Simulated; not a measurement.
## Magnetic orders of CrPdO2

Method: DFT PBE, scalar-relativistic, plane waves, PAW.

```cif
data_structure
_symmetry_space_group_name_H-M 'P 1'
_symmetry_Int_Tables_number 1
_cell_length_a 6.2548
_cell_length_b 6.2548
_cell_length_c 6.2548
_cell_angle_alpha 27.224
_cell_angle_beta 27.224
_cell_angle_gamma 27.224
_cell_volume 45.18
loop_
_atom_site_label
_atom_site_type_symbol
_atom_site_fract_x
_atom_site_fract_y
_atom_site_fract_z
_atom_site_occupancy
Cr1 Cr 0.50000 0.50000 0.50000 1
Pd1 Pd 0.00000 0.00000 0.00000 1
O1 O 0.88867 0.88867 0.88867 1
O2 O 0.11133 0.11133 0.11133 1
```

The plane-wave cutoff is 420 eV. The Γ-centred k-mesh is 18×18×18. The occupation rule is Gaussian smearing, 0.1 eV and the list of starting moments (μB, in atom order) is 3 0 0 0. The check for lower electronic states after the SCF is off.

All runs keep this geometry, which isn't relaxed for the lowest state (largest force there 0.185 eV/Å, pressure 3.4 GPa) and needn't be a stable compound; relaxing each order can shift differences of a few meV. A propagation vector, in units of the reciprocal vectors, doubles the cell, which takes an equally dense mesh. The large starts are 4.5 0 0 0 μB. The small starts are 0.5 0 0 0 μB. No Hubbard U is used, and semilocal functionals often make open-shell oxides metallic. Site moments are spin moments in atom-centred spheres that scale with the neighbour distance. The states are those that the runs reached from these starts; a lower one can exist.

Problem. Starts tried: no spin; ferromagnetic; large parallel starting moments; antiferromagnetic, doubled cell, propagation vector (1/2, 1/2, 1/2); small parallel starting moments. Which state comes out lowest, and what are the moments?

Solution. The lowest state is antiferromagnetic, reached from the start “antiferromagnetic, doubled cell, propagation vector (1/2, 1/2, 1/2)”, with site moments (μB) Cr +2.30, Cr -2.30.

| start | ends | energy above lowest (meV/atom) | site moments (μB) | gap on mesh (eV) | P (GPa) |
| --- | --- | --- | --- | --- | --- |
| no spin | non-magnetic | 268 | none over 0.05 | metal | -3.8 |
| ferromagnetic | ferromagnetic | 4.42 | Cr +2.31 | metal | 3.6 |
| large parallel starting moments | ferromagnetic | 4.42 | Cr +2.31 | metal | 3.6 |
| antiferromagnetic, doubled cell, propagation vector (1/2, 1/2, 1/2) | antiferromagnetic | 0.00 | Cr +2.30, Cr -2.30 | metal | 3.4 |
| small parallel starting moments | ferromagnetic | 4.42 | Cr +2.31 | metal | 3.6 |

2 further runs of this set didn't finish or converge.

Cost: 5 runs of about 4.9 core-minutes in all, on Intel Xeon Platinum 8581C (Emerald Rapids) (shared hosts).